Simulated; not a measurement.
Mg2Ge:

```
Ge Mg
1.0
     0.00000    3.18900    3.18900
     3.18900    0.00000    3.18900
     3.18900    3.18900    0.00000
Ge Mg
1 2
Cartesian
  0.0000 0.0000 0.0000
  4.7835 4.7835 4.7835
  1.5945 1.5945 1.5945
```

* Program: an electronic-structure code
* Task: single point
* Functional: PBE
* Potentials or basis: all-electron LAPW, scalar-relativistic
* Cutoff: 195 eV (chosen from the basis error)
* Basis error allowed: 0.001 eV/atom
* k mesh: 7 × 7 × 7
* Occupations: fermi-dirac, width 0.05 eV
* Spin: no spin polarisation

On this cell: pressure 1.0 GPa; largest force zero by symmetry; band gap on the k mesh 0.28 eV, indirect (least direct gap 1.06 eV).

The same run follows on a disturbed copy (atoms moved at random, drawn with an rms of 0.05 Å):

```xyz
3
Lattice="0.0000 3.1890 3.1890 3.1890 0.0000 3.1890 3.1890 3.1890 0.0000" Properties=species:S:1:pos:R:3 pbc="T T T"
Ge    0.0240    0.0022   -0.0280
Mg    4.7824    4.7555    4.7935
Mg    1.5980    1.5903    1.5909
```

Q: What does the disturbed cell give?

A: The energy moves by +2.0 meV/atom; pressure 1.1 GPa; largest force 0.223 eV/Å; band gap on the k mesh 0.25 eV, indirect (least direct gap 1.03 eV).

Forces on the atoms (eV/Å):
```
Ge  -0.122 -0.095  0.161
Mg   0.080  0.122 -0.123
Mg   0.042 -0.027 -0.037
```

Stress tensor (GPa, compression positive):
```
 1.05  0.08 -0.13
 0.08  1.07 -0.05
-0.13 -0.05  1.05
```

Caveats: an odd mesh through Γ misses points on the zone boundary, where band edges often lie.

Time and hardware: of two timed runs behind this (PBE single point; inputs of 3 atoms), the shorter took 2.2 s of wall time and the longer 23 s, on 2 threads of Intel Xeon Platinum 8488C (Sapphire Rapids). Launch command: `dft run input.yaml --threads 2 --pin off --max-ram 6144MiB --backend cpu --events-out ev --progress --plain --runs-dir out`. The hosts were shared, and the program was a development build.
